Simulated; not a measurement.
# WN2: how the settings move a single-point run

How sensitive is a single-point run of WN2 to its settings? A reference run comes first, then six runs with altered input.

Method: reference: DFT, PBE, plane waves, PAW.

2 further runs of the same task are left out: 2 that didn't finish.

### 1 The starting structure

It takes space group R-3m (No. 166, trigonal). The conventional cell has a = 3.004 Å, b = 3.004 Å, c = 14.216 Å, α = 90.00°, β = 90.00°, γ = 120.00°. W (site symmetry -3m) is surrounded by 6 N at 2.02 Å. Around N (site symmetry 3m) lie 3 W at 2.02 Å.

Coordinates:

```xyz
3
Lattice="1.5021 0.8673 4.7387 -1.5021 0.8673 4.7387 0.0000 -1.7345 4.7387" Properties=species:S:1:pos:R:3 pbc="T T T"
W     0.0000    0.0000    0.0000
N     0.0000    0.0000    3.7117
N     0.0000    0.0000   10.5044
```

### 2 The reference run

Input file input.yaml:

```yaml
crystal:
  lattice:
    - [1.5021475338, 0.867265283, 4.7386986538]
    - [-1.5021475338, 0.867265283, 4.7386986538]
    - [0.0, -1.734530566, 4.7386986537]
  atoms:
    - { symbol: W, position: [0.0, 0.0, 0.0] }
    - { symbol: "N", position: [0.2610900825, 0.2610900825, 0.2610900825] }
    - { symbol: "N", position: [0.7389099175, 0.7389099175, 0.7389099175] }
kpoints:
  mp_grid: { grid: [6, 6, 6] }
hamiltonian:
  xc: pbe
scf:
  occupations: { method: fixed }
  n_extra_bands: 4
output:
  forces: true
  stress: true
  eigenvalues: true
```

The run is started by

```
> dft run input.yaml --threads 4 --pin off --max-ram 3686MiB --backend cpu --events-out ev --progress --plain --runs-dir out
```

Output (excerpt; [...] marks lines left out):

```text
Warning: RAYON_NUM_THREADS=4 ignored (pool sized by the plan → 4); use --threads N
[...]
scf.n_extra_bands = 4 over 12 filled bands (N_el = 24.0): the run solves 16 bands
[...]
Pseudopotentials: kind: paw
Pseudopotential: W, paw, valence charge 14, recommended cutoff 420 eV (normal), W.paw
Pseudopotential: N, paw, valence charge 5, recommended cutoff 420 eV (normal), N.paw
Functional definition: PBE
[...]
Crystal: 3 atoms, lattice volume = 37.040 Å³
Basis set: ecut = 420 eV, 693 PW (Γ), FFT grids on a1−a3, a2−a3, a3, exchange–correlation on 48×48×72 points (8 copies of the dense FFT grid, shifted against one another)
Bands: 16, of which v1, the nominal top of the filled ones, is band 12 counted from 1 (11 counted from 0)
Symmetry: 12 space group operations
Space group: R-3m (ITA 166), of the structure as read, at distance tolerance 3.3e-5 Å
k-points: 32 of 216
[...]
SCF iter   1: F=—  HF=-11152.362388 eV  |F-HF|=—  |Δ(HF+E_count)|=         —  Δρ=1.11e-2  dr2=6.23e-2  ethr=1.77e-3  ⟨swp⟩=4.8  Hψ=2478  notcnv=0  defer=60
[...]
SCF iter   7: F=-11152.349872 eV  HF=-11152.349872 eV  |F-HF|=1.22e-8  |Δ(HF+E_count)|=   2.19e-8  Δρ=8.12e-6  dr2=1.74e-8  ethr=4.17e-10  ⟨swp⟩=8.8  Hψ=2782  notcnv=0
[...]
SCF converged after 7 iterations
Free energy (F): -11152.349872 eV
[...]
E sigma→0 (E₀):  -11152.349872 eV
Fermi energy:    11.279132 eV
[...]
--- Forces (eV/Å), atoms counted from 1 ---
  atom   1  W     -0.00000000     0.00000000     0.00000000
  atom   2  N      0.00000000     0.00000000    -0.30850206
  atom   3  N      0.00000000    -0.00000000     0.30850206
[...]
--- Stress (GPa, compression-positive) ---
        6.195578       0.000000       0.000000
        0.000000       6.195578      -0.000000
        0.000000      -0.000000       6.309743
  P = ⅓ Tr σ = 6.2336 GPa (62.336 kbar)
--- Band table (eV; the first three rows and the last of 32) ---
  k-point 0: bands = ["-63.8342", "-28.0309", "-27.8333", "-27.8333", "-5.1513", "-1.2897", "4.9889", "5.3220", "5.3220", "11.0627", "11.1483", "11.1483", "11.5346", "11.5346", "14.8581", "19.0405"]
[...]
```

It took 0.91 s on 4 threads of Arm Neoverse N1, shared host; peak memory 0.29 GiB.

### 3 Changing settings: n_extra_bands 1

input.yaml, as its differences from that of step 2:

```diff
@@ -15,3 +15,3 @@
   occupations: { method: fixed }
-  n_extra_bands: 4
+  n_extra_bands: 1
 output:
```

The run is started by

```
> dft run input.yaml --threads 4 --pin off --max-ram 3686MiB --backend cpu --events-out ev --progress --plain --runs-dir out
```

Output (excerpt; [...] marks lines left out):

```text
Warning: RAYON_NUM_THREADS=4 ignored (pool sized by the plan → 4); use --threads N
[...]
scf.n_extra_bands = 1 over 12 filled bands (N_el = 24.0): the run solves 13 bands
[...]
Pseudopotentials: kind: paw
Pseudopotential: W, paw, valence charge 14, recommended cutoff 420 eV (normal), W.paw
Pseudopotential: N, paw, valence charge 5, recommended cutoff 420 eV (normal), N.paw
Functional definition: PBE
[...]
Crystal: 3 atoms, lattice volume = 37.040 Å³
Basis set: ecut = 420 eV, 693 PW (Γ), FFT grids on a1−a3, a2−a3, a3, exchange–correlation on 48×48×72 points (8 copies of the dense FFT grid, shifted against one another)
Bands: 13, of which v1, the nominal top of the filled ones, is band 12 counted from 1 (11 counted from 0)
Symmetry: 12 space group operations
Space group: R-3m (ITA 166), of the structure as read, at distance tolerance 3.3e-5 Å
k-points: 32 of 216
[...]
SCF iter   1: F=—  HF=-11152.362247 eV  |F-HF|=—  |Δ(HF+E_count)|=         —  Δρ=1.11e-2  dr2=6.28e-2  ethr=1.77e-3  ⟨swp⟩=4.8  Hψ=2121  notcnv=0
[...]
SCF iter   7: F=-11152.349872 eV  HF=-11152.349872 eV  |F-HF|=7.23e-9  |Δ(HF+E_count)|=   1.03e-7  Δρ=5.47e-6  dr2=1.01e-8  ethr=4.17e-10  ⟨swp⟩=6.4  Hψ=2178  notcnv=0
[...]
SCF converged after 7 iterations
Free energy (F): -11152.349872 eV
[...]
E sigma→0 (E₀):  -11152.349872 eV
Fermi energy:    11.279127 eV
[...]
--- Forces (eV/Å), atoms counted from 1 ---
  atom   1  W      0.00000000     0.00000000     0.00000000
  atom   2  N      0.00000000     0.00000000    -0.30845036
  atom   3  N      0.00000000    -0.00000000     0.30845036
[...]
--- Stress (GPa, compression-positive) ---
        6.195823       0.000000       0.000000
        0.000000       6.195823      -0.000000
        0.000000      -0.000000       6.309529
  P = ⅓ Tr σ = 6.2337 GPa (62.337 kbar)
--- Band table (eV; the first three rows and the last of 32) ---
  k-point 0: bands = ["-63.8340", "-28.0307", "-27.8331", "-27.8331", "-5.1513", "-1.2897", "4.9889", "5.3220", "5.3220", "11.0627", "11.1483", "11.1483", "11.5346"]
[...]
```

Run time: 0.91 s. Hardware: 4 threads of Arm Neoverse N1, shared host; peak memory 0.29 GiB.

Energy and cycle count are those of the reference, so the change (band count) left the result and the number of cycles as they were.

### 4 Variant: occupations.method gaussian, occupations.width 0.05

input.yaml, as its differences from that of step 2:

```diff
@@ -14,3 +14,3 @@
 scf:
-  occupations: { method: fixed }
+  occupations: { method: gaussian, width: 0.05 }
   n_extra_bands: 4
```

The run is started by

```
> dft run input.yaml --threads 4 --pin off --max-ram 3686MiB --backend cpu --events-out ev --progress --plain --runs-dir out
```

Output (excerpt; [...] marks lines left out):

```text
Warning: RAYON_NUM_THREADS=4 ignored (pool sized by the plan → 4); use --threads N
[...]
scf.n_extra_bands = 4 over 12 filled bands (N_el = 24.0): the run solves 16 bands
[...]
Pseudopotentials: kind: paw
Pseudopotential: W, paw, valence charge 14, recommended cutoff 420 eV (normal), W.paw
Pseudopotential: N, paw, valence charge 5, recommended cutoff 420 eV (normal), N.paw
Functional definition: PBE
[...]
Crystal: 3 atoms, lattice volume = 37.040 Å³
Basis set: ecut = 420 eV, 693 PW (Γ), FFT grids on a1−a3, a2−a3, a3, exchange–correlation on 48×48×72 points (8 copies of the dense FFT grid, shifted against one another)
Bands: 16, of which v1, the nominal top of the filled ones, is band 12 counted from 1 (11 counted from 0)
Symmetry: 12 space group operations
Space group: R-3m (ITA 166), of the structure as read, at distance tolerance 3.3e-5 Å
k-points: 32 of 216
[...]
SCF iter   6: F=-11152.349872 eV  HF=-11152.349872 eV  |F-HF|=1.16e-8  |Δ(HF+E_count)|=   2.26e-6  Δρ=1.19e-5  dr2=2.56e-8  ethr=4.17e-10  ⟨swp⟩=5.3  Hψ=2828  notcnv=0
[...]
SCF converged after 6 iterations
Free energy (F): -11152.349872 eV
[...]
E sigma→0 (E₀):  -11152.349871 eV
Entropy (-TS):   -0.000002 eV (-0.001 meV/atom)
Fermi energy:    11.408762 eV
[...]
--- Forces (eV/Å), atoms counted from 1 ---
  atom   1  W     -0.00000000    -0.00000000    -0.00000000
  atom   2  N      0.00000000     0.00000000    -0.30845973
  atom   3  N      0.00000000    -0.00000000     0.30845973
[...]
--- Stress (GPa, compression-positive) ---
        6.195641       0.000000       0.000000
        0.000000       6.195641      -0.000000
        0.000000      -0.000000       6.309854
  P = ⅓ Tr σ = 6.2337 GPa (62.337 kbar)
--- Band table (eV; the first three rows and the last of 32) ---
  k-point 0: bands = ["-63.8341", "-28.0308", "-27.8333", "-27.8333", "-5.1513", "-1.2898", "4.9888", "5.3220", "5.3220", "11.0627", "11.1483", "11.1483", "11.5346", "11.5346", "14.8581", "19.0404"]
[...]
```

It took 0.96 s on 4 threads of Arm Neoverse N1, shared host; peak memory 0.3 GiB.

Changing the smearing leaves the energy as it was (0.0 meV/atom). Cost: 6 SCF cycles against 7.

### 5 Changed: occupations.method fermi_dirac, occupations.width 0.5

input.yaml, as its differences from that of step 2:

```diff
@@ -14,3 +14,3 @@
 scf:
-  occupations: { method: fixed }
+  occupations: { method: fermi_dirac, width: 0.5 }
   n_extra_bands: 4
```

The run is started by

```
> dft run input.yaml --threads 4 --pin off --max-ram 3686MiB --backend cpu --events-out ev --progress --plain --runs-dir out
```

Output (excerpt; [...] marks lines left out):

```text
Warning: RAYON_NUM_THREADS=4 ignored (pool sized by the plan → 4); use --threads N
[...]
scf.n_extra_bands = 4 over 12 filled bands (N_el = 24.0): the run solves 16 bands
[...]
Pseudopotentials: kind: paw
Pseudopotential: W, paw, valence charge 14, recommended cutoff 420 eV (normal), W.paw
Pseudopotential: N, paw, valence charge 5, recommended cutoff 420 eV (normal), N.paw
Functional definition: PBE
[...]
Crystal: 3 atoms, lattice volume = 37.040 Å³
Basis set: ecut = 420 eV, 693 PW (Γ), FFT grids on a1−a3, a2−a3, a3, exchange–correlation on 48×48×72 points (8 copies of the dense FFT grid, shifted against one another)
Bands: 16, of which v1, the nominal top of the filled ones, is band 12 counted from 1 (11 counted from 0)
Symmetry: 12 space group operations
Space group: R-3m (ITA 166), of the structure as read, at distance tolerance 3.3e-5 Å
k-points: 32 of 216
[...]
SCF iter   6: F=-11152.686470 eV  HF=-11152.686470 eV  |F-HF|=2.14e-9  |Δ(HF+E_count)|=   2.42e-7  Δρ=8.21e-6  dr2=2.13e-8  ethr=4.17e-10  ⟨swp⟩=7.5  Hψ=2524  notcnv=0
[...]
SCF converged after 6 iterations
Free energy (F): -11152.686470 eV
[...]
E sigma→0 (E₀):  -11152.261685 eV
Entropy (-TS):   -0.849571 eV (-283.190 meV/atom)
Fermi energy:    11.653580 eV
[...]
--- Forces (eV/Å), atoms counted from 1 ---
  atom   1  W      0.00000000     0.00000000     0.00000000
  atom   2  N      0.00000000     0.00000000    -0.53409004
  atom   3  N      0.00000000    -0.00000000     0.53409004
[...]
--- Stress (GPa, compression-positive) ---
       10.706315       0.000000       0.000000
        0.000000      10.706315       0.000000
        0.000000       0.000000       7.680605
  P = ⅓ Tr σ = 9.6977 GPa (96.977 kbar)
--- Band table (eV; the first three rows and the last of 32) ---
  k-point 0: bands = ["-63.5477", "-27.7492", "-27.5909", "-27.5909", "-5.1998", "-1.3673", "4.9803", "5.3498", "5.3498", "10.9629", "11.0673", "11.0673", "11.6937", "11.6937", "14.9593", "18.9985"]
[...]
```

Run time: 0.93 s. Hardware: 4 threads of Arm Neoverse N1, shared host; peak memory 0.3 GiB.

Changing the smearing moves the energy by +29.4 meV/atom (σ→0 values), and the pressure goes from 6.2 to 9.7 GPa, the gap on the mesh goes from 0.26 to 0.50 eV and the largest force goes from 0.31 to 0.53 eV/Å. Cost: 6 SCF cycles against 7.

### 6 A run with other settings

input.yaml, as its differences from that of step 2:

```diff
@@ -16,2 +16,4 @@
   n_extra_bands: 4
+  mixing: { beta: 1.0 }
+  max_iter: 89
 output:
```

The run is started by

```
> dft run input.yaml --threads 4 --pin off --max-ram 3686MiB --backend cpu --events-out ev --progress --plain --runs-dir out
```

Output (excerpt; [...] marks lines left out):

```text
Warning: RAYON_NUM_THREADS=4 ignored (pool sized by the plan → 4); use --threads N
[...]
scf.n_extra_bands = 4 over 12 filled bands (N_el = 24.0): the run solves 16 bands
[...]
Pseudopotentials: kind: paw
Pseudopotential: W, paw, valence charge 14, recommended cutoff 420 eV (normal), W.paw
Pseudopotential: N, paw, valence charge 5, recommended cutoff 420 eV (normal), N.paw
Functional definition: PBE
[...]
Crystal: 3 atoms, lattice volume = 37.040 Å³
Basis set: ecut = 420 eV, 693 PW (Γ), FFT grids on a1−a3, a2−a3, a3, exchange–correlation on 48×48×72 points (8 copies of the dense FFT grid, shifted against one another)
Bands: 16, of which v1, the nominal top of the filled ones, is band 12 counted from 1 (11 counted from 0)
Symmetry: 12 space group operations
Space group: R-3m (ITA 166), of the structure as read, at distance tolerance 3.3e-5 Å
k-points: 32 of 216
[...]
SCF iter   8: F=-11152.349872 eV  HF=-11152.349872 eV  |F-HF|=1.32e-9  |Δ(HF+E_count)|=   1.61e-8  Δρ=2.39e-6  dr2=1.86e-9  ethr=4.17e-10  ⟨swp⟩=5.4  Hψ=2010  notcnv=0
[...]
SCF converged after 8 iterations
Free energy (F): -11152.349872 eV
[...]
E sigma→0 (E₀):  -11152.349872 eV
Fermi energy:    11.279156 eV
[...]
--- Forces (eV/Å), atoms counted from 1 ---
  atom   1  W     -0.00000000     0.00000000     0.00000000
  atom   2  N      0.00000000     0.00000000    -0.30845087
  atom   3  N      0.00000000    -0.00000000     0.30845087
[...]
--- Stress (GPa, compression-positive) ---
        6.195970       0.000000       0.000000
        0.000000       6.195970      -0.000000
        0.000000      -0.000000       6.309878
  P = ⅓ Tr σ = 6.2339 GPa (62.339 kbar)
--- Band table (eV; the first three rows and the last of 32) ---
  k-point 0: bands = ["-63.8340", "-28.0307", "-27.8331", "-27.8331", "-5.1512", "-1.2897", "4.9889", "5.3220", "5.3220", "11.0628", "11.1483", "11.1483", "11.5347", "11.5347", "14.8582", "19.0405"]
[...]
```

It took 1.1 s on 4 threads of Arm Neoverse N1, shared host; peak memory 0.3 GiB.

### 7 A look at that input

The run converged and reported no error, with warnings (metallic iterate). That alone doesn't make the input a sound one.

The suspect setting: scf.mixing.beta is 1.0. What could go wrong: mixing too aggressive. Here it converged all the same; such a setting changes the road, not the converged state.

The way back: delete scf.mixing.beta (the default then holds).

With the changed mixing the energy agrees within 0.5 meV/atom. Cost: 8 SCF cycles against 7.

### 8 Variant: ecutwfc 750

input.yaml, as its differences from that of step 2:

```diff
@@ -20 +20,3 @@
   eigenvalues: true
+basis:
+  ecutwfc: 750
```

The run is started by

```
> dft run input.yaml --threads 4 --pin off --max-ram 3686MiB --backend cpu --events-out ev --progress --plain --runs-dir out
```

Output (excerpt; [...] marks lines left out):

```text
Warning: RAYON_NUM_THREADS=4 ignored (pool sized by the plan → 4); use --threads N
[...]
scf.n_extra_bands = 4 over 12 filled bands (N_el = 24.0): the run solves 16 bands
[...]
Pseudopotentials: kind: paw
Pseudopotential: W, paw, valence charge 14, recommended cutoff 420 eV (normal), W.paw
Pseudopotential: N, paw, valence charge 5, recommended cutoff 420 eV (normal), N.paw
Functional definition: PBE
[...]
Crystal: 3 atoms, lattice volume = 37.040 Å³
Basis set: ecut = 750 eV, 1749 PW (Γ), FFT grids on a1−a3, a2−a3, a3, exchange–correlation on 54×54×96 points (8 copies of the dense FFT grid, shifted against one another)
Bands: 16, of which v1, the nominal top of the filled ones, is band 12 counted from 1 (11 counted from 0)
Symmetry: 12 space group operations
Space group: R-3m (ITA 166), of the structure as read, at distance tolerance 3.3e-5 Å
k-points: 32 of 216
[...]
SCF iter   7: F=-11152.361754 eV  HF=-11152.361754 eV  |F-HF|=1.06e-8  |Δ(HF+E_count)|=   4.37e-8  Δρ=7.23e-6  dr2=1.46e-8  ethr=3.30e-10  ⟨swp⟩=3.9  Hψ=2416  notcnv=0
[...]
SCF converged after 7 iterations
Free energy (F): -11152.361754 eV
[...]
E sigma→0 (E₀):  -11152.361754 eV
Fermi energy:    11.279347 eV
[...]
--- Forces (eV/Å), atoms counted from 1 ---
  atom   1  W      0.00000000     0.00000000     0.00000000
  atom   2  N      0.00000000     0.00000000    -0.30754338
  atom   3  N      0.00000000    -0.00000000     0.30754338
[...]
--- Stress (GPa, compression-positive) ---
        6.203356       0.000000       0.000000
        0.000000       6.203356      -0.000000
        0.000000      -0.000000       6.310743
  P = ⅓ Tr σ = 6.2392 GPa (62.392 kbar)
--- Band table (eV; the first three rows and the last of 32) ---
  k-point 0: bands = ["-63.8361", "-28.0316", "-27.8339", "-27.8339", "-5.1506", "-1.2887", "4.9891", "5.3220", "5.3220", "11.0625", "11.1475", "11.1475", "11.5349", "11.5349", "14.8582", "19.0420"]
[...]
```

Run time: 1.8 s. Hardware: 4 threads of Arm Neoverse N1, shared host; peak memory 0.37 GiB.

Changing the cutoff moves the energy by -4.0 meV/atom. More plane waves (750 against 420 eV) lower the energy, so the reference carries about that much basis error.

### 9 Changing settings: mixing.ndim 1

input.yaml, as its differences from that of step 2:

```diff
@@ -16,2 +16,4 @@
   n_extra_bands: 4
+  mixing: { ndim: 1 }
+  max_iter: 89
 output:
```

The run is started by

```
> dft run input.yaml --threads 4 --pin off --max-ram 3686MiB --backend cpu --events-out ev --progress --plain --runs-dir out
```

Output (excerpt; [...] marks lines left out):

```text
Warning: RAYON_NUM_THREADS=4 ignored (pool sized by the plan → 4); use --threads N
[...]
scf.n_extra_bands = 4 over 12 filled bands (N_el = 24.0): the run solves 16 bands
[...]
Pseudopotentials: kind: paw
Pseudopotential: W, paw, valence charge 14, recommended cutoff 420 eV (normal), W.paw
Pseudopotential: N, paw, valence charge 5, recommended cutoff 420 eV (normal), N.paw
Functional definition: PBE
[...]
Crystal: 3 atoms, lattice volume = 37.040 Å³
Basis set: ecut = 420 eV, 693 PW (Γ), FFT grids on a1−a3, a2−a3, a3, exchange–correlation on 48×48×72 points (8 copies of the dense FFT grid, shifted against one another)
Bands: 16, of which v1, the nominal top of the filled ones, is band 12 counted from 1 (11 counted from 0)
Symmetry: 12 space group operations
Space group: R-3m (ITA 166), of the structure as read, at distance tolerance 3.3e-5 Å
k-points: 32 of 216
[...]
SCF iter  24: F=-11152.349872 eV  HF=-11152.349872 eV  |F-HF|=5.94e-9  |Δ(HF+E_count)|=   5.76e-9  Δρ=2.59e-6  dr2=5.24e-9  ethr=3.98e-11  ⟨swp⟩=5.0  Hψ=1970  notcnv=0
[...]
SCF converged after 24 iterations
Free energy (F): -11152.349872 eV
[...]
E sigma→0 (E₀):  -11152.349872 eV
Fermi energy:    11.279215 eV
[...]
--- Forces (eV/Å), atoms counted from 1 ---
  atom   1  W      0.00000000     0.00000000    -0.00000000
  atom   2  N      0.00000000     0.00000000    -0.30850875
  atom   3  N      0.00000000    -0.00000000     0.30850875
[...]
--- Stress (GPa, compression-positive) ---
        6.196150       0.000000       0.000000
        0.000000       6.196150      -0.000000
        0.000000      -0.000000       6.309960
  P = ⅓ Tr σ = 6.2341 GPa (62.341 kbar)
--- Band table (eV; the first three rows and the last of 32) ---
  k-point 0: bands = ["-63.8339", "-28.0306", "-27.8330", "-27.8330", "-5.1512", "-1.2896", "4.9889", "5.3221", "5.3221", "11.0628", "11.1484", "11.1484", "11.5347", "11.5347", "14.8582", "19.0406"]
[...]
```

It took 1.6 s on 4 threads of Arm Neoverse N1, shared host; peak memory 0.3 GiB.

With the changed mixing the energy agrees within 0.5 meV/atom. Cost: 24 SCF cycles against 7.

### 10 Comparison

```tsv
run	ending	energy change	pressure (GPa)	gap (eV)	force (eV/Å)	cycles	time
reference	converged	0	6.2	0.26	0.31	7	0.91 s
1: n_extra_bands 1	converged	0.0 meV/atom	6.2	0.26	0.31	7	0.91 s
2: occupations.method gaussian, occupations.width 0.05	converged	0.0 meV/atom (σ→0)	6.2	0.26	0.31	6	0.96 s
3: occupations.method fermi_dirac, occupations.width 0.5	converged	+29.4 meV/atom (σ→0)	9.7	0.50	0.53	6	0.93 s
4: mixing.beta 1.0	converged	0.0 meV/atom	6.2	0.26	0.31	8	1.1 s
5: ecutwfc 750	converged	-4.0 meV/atom	6.2	0.26	0.31	7	1.8 s
6: mixing.ndim 1	converged	0.0 meV/atom	6.2	0.26	0.31	24	1.6 s
```

Residual by cycle in the longest SCF loop of each run; runs are numbered as in the table. The quantity is the density residual dr2, in eV.

```tsv
cycle	reference	run 1	run 2	run 3	run 4	run 5	run 6
1	0.0623	0.0628	0.0622	0.0604	0.0623	0.0628	0.0623
3	0.00175	0.00167	4.3e-4	2.0e-4	0.0268	0.00167	0.00406
5	2.9e-6	3.6e-6	1.5e-6	4.9e-7	1.6e-5	2.9e-6	7.2e-4
7	1.7e-8	1.0e-8	-	-	1.5e-7	1.5e-8	1.6e-4
9	-	-	-	-	-	-	4.4e-5
11	-	-	-	-	-	-	1.2e-5
14	-	-	-	-	-	-	1.9e-6
16	-	-	-	-	-	-	5.9e-7
18	-	-	-	-	-	-	1.8e-7
20	-	-	-	-	-	-	5.5e-8
22	-	-	-	-	-	-	1.7e-8
24	-	-	-	-	-	-	5.2e-9
```

The gap of the reference lacks spin-orbit coupling, though the cell holds W.
